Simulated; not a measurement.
# LiPt: how the settings move a relaxation

Aim: see which settings change the result for LiPt, by how much, and at what cost.

Method: reference: DFT, r2SCAN, all-electron LAPW, scalar-relativistic.

### 1 The system as given

The structure is triclinic, space group P1 (No. 1). Conventional cell: a = 2.728 Å, b = 2.728 Å, c = 4.226 Å, α = 90.00°, β = 90.00°, γ = 120.00°. Li (site symmetry 1) has 6 Pt at 2.61 to 2.66 Å and 6 Li at 2.73 Å as nearest neighbours. Around Pt (site symmetry 1) lie 6 Li at 2.61 to 2.66 Å and 6 Pt at 2.73 Å.

Cell or atoms stand a little off a more symmetric structure (P-6m2 at a tolerance of 0.3 Å), so results at this geometry aren't those of that ideal crystal.

Structure file:

```xyz
2
Lattice="2.7280 0.0000 0.0000 -1.3640 2.3625 0.0000 0.0000 0.0000 4.2260" Properties=species:S:1:pos:R:3 pbc="T T T"
Li    0.0107   -0.0047    2.0886
Pt    1.3657    0.7695   -0.0027
```

### 2 Baseline

File input.yaml:

```yaml
crystal:
  lattice:
    - [2.728, 0.0, 0.0]
    - [-1.364, 2.3625173015, 0.0]
    - [0.0, 0.0, 4.226]
  atoms:
    - { symbol: Li, position: [0.00295238, -0.00197433, 0.49423192] }
    - { symbol: Pt, position: [0.6634552967, 0.3257001633, -0.00062945] }
kpoints:
  mp_grid: { grid: [9, 9, 5] }
scf:
  occupations: { method: fermi_dirac, width: 0.05 }
hamiltonian:
  xc: r2scan
  pseudopotentials: { kind: all_electron, lapw: { basis_error: 0.001 } }
output:
  forces: true
  stress: true
relax:
  f_tol: 0.01
  max_steps: 80
```

Launch:

```
> dft run input.yaml --threads 1 --pin off --max-ram 2048MiB --backend cpu --events-out ev --progress --plain --runs-dir out
```

The main lines of its log:

```text
[...]
Basis set: ecut = 301.9212055165263 eV, 311 PW (Γ), exchange–correlation at level 3
[...]
k-points: 203 of 405 (time reversal used)
[...]
SCF iter   1: F=—  HF=-501221.953067 eV  |F-HF|=—  |Δ(HF+E_count)|=         —  Δρ=3.85e-2  dr2=5.83e-1  dr2_τ=4.63e0  ethr=1.29e-3  ⟨swp⟩=2.1  Hψ=35167  notcnv=0
preconditioner: auto → LDOS  [metal: Δε(μ)=0.003 eV  Ē_g=11.056 eV  σ=0.050 eV  W_gap=0.02  n_scr=8 (ndim 8)  ℏωp=23.6 eV  f_vac=0.108  D(μ)=1.45/eV (n_scr^D=22)  β→1.0]
[...]
SCF iter   2: F=—  HF=-501221.551435 eV  |F-HF|=—  |Δ(HF+E_count)|=   4.02e-1  Δρ=9.26e-3  dr2=1.47e-2  dr2_τ=8.20e0  ethr=3.26e-5  ⟨swp⟩=2.0  Hψ=28784  notcnv=0
[...]
relax step   1: F+E_penalty+E_count = -501221.58393839 eV  Δ(F+E_penalty+E_count) = +0.000e0 eV  max|allowed force component| = 9.626e-2 eV/Å  Δτ_max = 0.0000 Å  (7 SCF iters, dr2 threshold 2.50e-6 eV, accepted)
[...]
relax step   2: F+E_penalty+E_count = -501221.58505220 eV  Δ(F+E_penalty+E_count) = -1.114e-3 eV  max|allowed force component| = 5.668e-3 eV/Å  Δτ_max = 0.0118 Å  (7 SCF iters, dr2 threshold 5.79e-7 eV, accepted)
[...]
SCF iter   1: F=—  HF=-501221.585052 eV  |F-HF|=—  |Δ(HF+E_count)|=         —  Δρ=2.64e-6  dr2=1.02e-9  dr2_τ=1.11e-8  ethr=4.26e-12 (applied; sched 2.26e-12)  ⟨swp⟩=3.0  Hψ=23887  notcnv=0
[...]
SCF iter   2: F=-501221.585052 eV  HF=-501221.585052 eV  |F-HF|=6.98e-10  |Δ(HF+E_count)|=   2.24e-7  Δρ=7.93e-7  dr2=1.60e-10  dr2_τ=2.29e-8  ethr=5.75e-12 (applied; sched 2.26e-12)  ⟨swp⟩=3.0  Hψ=17336  notcnv=0
[...]
relax step   3: F+E_penalty+E_count = -501221.58505220 eV  Δ(F+E_penalty+E_count) = +1.863e-9 eV  max|allowed force component| = 5.668e-3 eV/Å  Δτ_max = 0.0000 Å  (2 SCF iters, accepted)
SCF converged after 2 iterations
[...]
Free energy (F): -501221.585052 eV
[...]
E sigma→0 (E₀):  -501221.582533 eV
[...]
Fermi energy:    17.117604 eV
[...]
  P = ⅓ Tr σ = -0.0882 GPa (-0.882 kbar)
--- Relaxed structure (3 steps of the walk, 3 accepted, 0 SCFs on fresh bases) ---
[...]
```

Run time: 2 min. Hardware: 1 thread of Intel Xeon Platinum 8488C (Sapphire Rapids), shared host; peak memory 0.73 GiB.

### 3 Changing settings: dr2_threshold 1.0e-09, xc pbesol

input.yaml: that of step 2 with these lines changed.

```diff
@@ -12,4 +12,5 @@
   occupations: { method: fermi_dirac, width: 0.05 }
+  convergence: { dr2_threshold: 1.0e-09 }
 hamiltonian:
-  xc: r2scan
+  xc: pbesol
   pseudopotentials: { kind: all_electron, lapw: { basis_error: 0.001 } }
```

Launch:

```
> dft run input.yaml --threads 1 --pin off --max-ram 2048MiB --backend cpu --events-out ev --progress --plain --runs-dir out
```

The program printed (excerpt; [...] marks lines left out):

```text
LAPW: plane waves up to 8.901 Å⁻¹, error target 1.0e-3 eV per atom; small_component_spin mean_spin; Li in spheres of 1.208 Å, 3 of its electrons in bands, Dirac shells []; Pt in spheres of 1.323 Å, 42 of its electrons in bands, Dirac shells []
[...]
Pseudopotentials: kind: all_electron
Pseudopotential: Li, LAPW, valence charge 3, Koelling and Harmon's equation, gaussian nucleus
Pseudopotential: Pt, LAPW, valence charge 42, Koelling and Harmon's equation, gaussian nucleus
Functional definition: PBEsol
[...]
Crystal: 2 atoms, lattice volume = 27.236 Å³
Basis set: ecut = 301.83289064366323 eV, 311 PW (Γ), exchange–correlation at level 2
Bands: 27, of which v1, the nominal top of the filled ones, is band 23 counted from 1 (22 counted from 0)
Symmetry: 1 space group operations
Space group: P1 (ITA 1), of the structure as read, at distance tolerance 3.0e-5 Å
k-points: 203 of 405 (time reversal used)
[...]
SCF iter   1: F=—  HF=-501023.201881 eV  |F-HF|=—  |Δ(HF+E_count)|=         —  Δρ=5.38e-2  dr2=1.37e0  ethr=3.03e-3  ⟨swp⟩=2.0  Hψ=35151  notcnv=0
[...]
the basis was enlarged: its passes take 946.1 KiB over the memory plan, 1 of 1 planned eigensolver slots
[...]
relax step   1: F+E_penalty+E_count = -501022.30631288 eV  Δ(F+E_penalty+E_count) = +0.000e0 eV  max|allowed force component| = 9.533e-2 eV/Å  Δτ_max = 0.0000 Å  (10 SCF iters, accepted)
[...]
relax step   2: F+E_penalty+E_count = -501022.30744969 eV  Δ(F+E_penalty+E_count) = -1.137e-3 eV  max|allowed force component| = 5.649e-3 eV/Å  Δτ_max = 0.0118 Å  (7 SCF iters, accepted)
SCF converged after 7 iterations
Free energy (F): -501022.307450 eV
[...]
E sigma→0 (E₀):  -501022.304999 eV
Entropy (-TS):   -0.004902 eV (-2.451 meV/atom)
Fermi energy:    17.025890 eV
[...]
--- Forces (eV/Å), atoms counted from 1 ---
  atom   1  Li    -0.00388227    -0.00564870     0.00011059
  atom   2  Pt     0.00388231     0.00564877    -0.00011521
[...]
--- Stress (GPa, compression-positive) ---
       -2.275908       0.043548      -0.000004
        0.043548      -2.405925      -0.000005
       -0.000004      -0.000005      -1.311787
  P = ⅓ Tr σ = -1.9979 GPa (-19.979 kbar)
--- Relaxed structure (2 steps of the walk, 2 accepted, 0 SCFs on fresh bases) ---
  F+E_penalty+E_count = -501022.30744969 eV   max|allowed force component| = 5.649e-3 eV/Å
  atoms:
    - { symbol: Li, position: [0.0012209041374002087, -0.0035576349499705433, 0.4967984547896031] }
    - { symbol: Pt, position: [0.6651867725625998, 0.3272834682499706, -0.0031959847896030503] }
```

Wall time 2 min (1 thread of Intel Xeon Platinum 8488C (Sapphire Rapids), shared host); peak memory 0.69 GiB.

A change of functional puts the total energy on another scale; the pressure goes from -0.1 to -2.0 GPa.

### 4 Variant: dr2_threshold 1.0e-08, dispersion d4

input.yaml: that of step 2 with these lines changed.

```diff
@@ -12,2 +12,3 @@
   occupations: { method: fermi_dirac, width: 0.05 }
+  convergence: { dr2_threshold: 1.0e-08 }
 hamiltonian:
@@ -15,2 +16,3 @@
   pseudopotentials: { kind: all_electron, lapw: { basis_error: 0.001 } }
+  dispersion: d4
 output:
```

Launch:

```
> dft run input.yaml --threads 1 --pin off --max-ram 2048MiB --backend cpu --events-out ev --progress --plain --runs-dir out
```

The program printed (excerpt; [...] marks lines left out):

```text
LAPW: plane waves up to 8.902 Å⁻¹, error target 1.0e-3 eV per atom; small_component_spin mean_spin; Li in spheres of 1.208 Å, 3 of its electrons in bands, Dirac shells []; Pt in spheres of 1.323 Å, 42 of its electrons in bands, Dirac shells []
[...]
Pseudopotentials: kind: all_electron
Pseudopotential: Li, LAPW, valence charge 3, Koelling and Harmon's equation, gaussian nucleus
Pseudopotential: Pt, LAPW, valence charge 42, Koelling and Harmon's equation, gaussian nucleus
Functional definition: r2SCAN
[...]
Crystal: 2 atoms, lattice volume = 27.236 Å³
Basis set: ecut = 301.9212055165263 eV, 311 PW (Γ), exchange–correlation at level 3
Bands: 27, of which v1, the nominal top of the filled ones, is band 23 counted from 1 (22 counted from 0)
Symmetry: 1 space group operations
Space group: P1 (ITA 1), of the structure as read, at distance tolerance 3.0e-5 Å
[...]
SCF converged after 2 iterations
Free energy (F): -501221.802475 eV
[...]
E sigma→0 (E₀):  -501221.799956 eV
Entropy (-TS):   -0.005038 eV (-2.519 meV/atom)
Fermi energy:    17.117608 eV
[...]
--- Forces (eV/Å), atoms counted from 1 ---
  atom   1  Li    -0.00389681    -0.00566645     0.00226175
  atom   2  Pt     0.00389677     0.00566640    -0.00226217
[...]
--- Stress (GPa, compression-positive) ---
       -0.568637       0.044272      -0.000076
        0.044272      -0.700709      -0.000111
       -0.000076      -0.000111      -2.486360
  P = ⅓ Tr σ = -1.2519 GPa (-12.519 kbar)
--- Relaxed structure (2 steps of the walk, 2 accepted, 0 SCFs on fresh bases) ---
  F+E_penalty+E_count = -501221.80247474 eV   max|allowed force component| = 5.666e-3 eV/Å
  atoms:
    - { symbol: Li, position: [0.0012439282602928893, -0.003536543240324576, 0.4967387665088401] }
    - { symbol: Pt, position: [0.6651637484397072, 0.32726237654032464, -0.003136296508840018] }
```

Wall time 2.5 min (1 thread of Intel Xeon Platinum 8488C (Sapphire Rapids), shared host); peak memory 0.75 GiB.

The energy moves by -108.7 meV/atom, nearly all of it the dispersion term itself (-108.7 meV/atom); that offset belongs to the model and is no gain or loss of stability; the pressure goes from -0.1 to -1.3 GPa.

### 5 Comparison

```csv
run,ending,energy change,pressure (GPa),gap (eV),force (eV/Å),cycles,time
reference,converged,0,-0.1,0.00,0.01,16,2 min
"1: dr2_threshold 1.0e-09, xc pbesol",converged,not comparable,-2.0,0.00,0.01,17,2 min
"2: dr2_threshold 1.0e-08, dispersion d4",converged,-108.7 meV/atom (offset of the dispersion model),-1.3,0.00,0.01,20,2.5 min
```

The pressure spans -2.0 to -0.1 GPa over the reference and the converged variants.
